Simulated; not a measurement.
# Does this entry for Al₂P₃H₃O₉ lie near equilibrium?

The cell is a measured structure from the Crystallography Open Database (COD), taken as it stands.

Space group P6_3/m (No. 176); a = 7.8762, c = 7.1237 Å, γ = 120.00°.

```
site  Wyckoff  site symmetry       x       y       z
  Al       4f            3..  0.3333  0.6667  0.0529
   H       6h            m..  0.0040  0.7860  0.2500
   P       6h            m..  0.9511  0.6402  0.2500
 O17       6h            m..  0.1343  0.6183  0.2500
 O23      12i              1  0.8348  0.5583  0.0713
```

One atom of each set is listed.

Computed with an electronic-structure code: DFT, PBE, plane waves and PAW, scalar-relativistic, 420 eV cutoff, Γ-centred 3×3×3 k-points, Fermi–Dirac smearing 0.02 eV.

(1) Do the atoms and the cell lie near the calculated equilibrium?

Answers

(1) No. The largest force is 25 eV/Å, on atom 8 (H: 1 P at 1.01 Å; also 3 O at 2.04–2.05 Å), and the pressure is 26.2 GPa, with principal stresses up to 36 GPa in size. Such values can come from a cell under pressure, imprecise or misplaced coordinates, missing atoms or a wrong setting of the space group; the run alone doesn't tell which, and gradients calculated on this entry can't be taken for those of the compound at ambient conditions.

Timing: the run behind this (34 atoms in its input) took 18 s on one thread of Intel Xeon 6975P-C (Granite Rapids). Command: `dft run input.yaml --threads 1 --pin off --max-ram 2560MiB --backend cpu --events-out ev --progress --plain --runs-dir out`. The host was shared, so the time is rough. The program was a development build.
